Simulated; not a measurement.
**Defects and dopants in Al2O3**

Calculated with a plane-wave PAW code (scalar-relativistic, PAW set soft_2), not measured. The host crystal, relaxed (Kohn–Sham gap 6.03 eV):

```
Al O
1.0
     2.38693    1.37810    4.33829
    -2.38693    1.37810    4.33829
     0.00000   -2.75619    4.33829
Al O
4 6
Direct
  0.14792 0.14792 0.14792
  0.35208 0.35208 0.35208
  0.64792 0.64792 0.64792
  0.85208 0.85208 0.85208
  0.94414 0.55586 0.25000
  0.44414 0.75000 0.05586
  0.55586 0.25000 0.94414
  0.25000 0.94414 0.55586
  0.75000 0.05586 0.44414
  0.05586 0.44414 0.75000
```

Atoms are relaxed in small periodic supercells at the host's cell. Formation energies are those of the neutral defect, with atoms from and to the elements' standard states and no corrections; they are left out where an element with a U changes, an open 4f shell is known to end too high at times, atoms moved far or the cell holds a carrier in a band. Levels (charge-transition levels between lowest states, in eV over the host's valence band top) are given only between neighbouring charges that were both run, relaxed alike and hold no carrier in the host's bands; gaps are mostly too small at this level of theory, and levels shift with them. Distances are those to the atoms of the nearest element, out to 1.25 times the shortest (mean and range); atoms of other elements can lie among them. They are left out where the atom moved off its site or the cell is too small to hold the shell. Moments under 0.05 μB aren't shown.

```csv
defect,method,host atoms,formation energy (eV),moment on the added atom (μB),"nearest element, host → defect (Å)",levels (eV),notes
B on an Al site,PBEsol,40,–,–,–,–,a b
Si on an Al site,PBEsol,40,5.05,0.19,6 O: 1.92 (1.86 to 1.97) → 2.01 (1.77 to 2.25),–,–
S on an O site,PBEsol,40,?,–,?,–,–
Ca on an Al site,PBEsol,40,–,–,6 O: 1.92 (1.86 to 1.97) → 2.17 (2.07 to 2.27),–,d
Ti on an Al site,PBEsol,40,1.57,0.65,6 O: 1.92 (1.86 to 1.97) → 2.01 (1.95 to 2.06),–,c
Zn on an Al site,PBEsol,40,6.21,0.14,6 O: 1.92 (1.86 to 1.97) → 2.02 (1.93 to 2.12),(0/-1) 0.71,c
Ga on an Al site,PBEsol,40,3.06,–,6 O: 1.92 (1.86 to 1.97) → 1.98 (1.90 to 2.05),–,–
Ge on an Al site,PBEsol,40,6.21,0.21,6 O: 1.92 (1.86 to 1.97) → 2.04 (1.96 to 2.13),(+1/0) 4.47,–
Se on an O site,PBEsol,40,9.38,–,4 Al: 1.92 (1.86 to 1.97) → 2.17 (2.13 to 2.22),–,–
```

Notes: a, a small atom held on a large site by symmetry is probably on a saddle, so no energy is given; b, atoms moved by 0.8 Å or more, so the name tells the start and not the end, and no energy is given; c, the neutral cell has a partly filled level in the gap; d, the neutral cell holds a carrier in a band of the host.

Q: Fill in the withheld row.

A: formation energy (eV): 6.80; nearest element, host → defect (Å): 4 Al: 1.92 (1.86 to 1.97) → 2.12 (2.08 to 2.16).

Among the PBEsol rows the formation energy rises in the order Ti on an Al site (1.57), Ga on an Al site (3.06), Si on an Al site (5.05), Zn on an Al site (6.21), Ge on an Al site (6.21), S on an O site (6.80), Se on an O site (9.38).

Caveats: atoms kept the symmetry of the start, so a distorted state could lie lower; small cells.

Cost: 36 of the runs behind this needed 1.3 s to 1.8 min of wall time each (median 12 s), on 8 threads of various Arm Neoverse and Intel Xeon processors. Of these: PBEsol single point (6 runs, 40 atoms), 1.3 to 4 s each; PBEsol cell relaxation (6 runs, 10 atoms), 6.4 to 18 s each; PBEsol relaxation (14 runs, 40 atoms), 11 s to 1.8 min each; PBEsol phonon run (4 runs), 37 to 84 s each. Launch command: `dft run input.yaml --threads 8 --pin off --max-ram 16384MiB --backend cpu --events-out ev --progress --plain --runs-dir out`. The times give a sense of scale, and aren't a controlled comparison. The machines were shared, and the program was a development build.
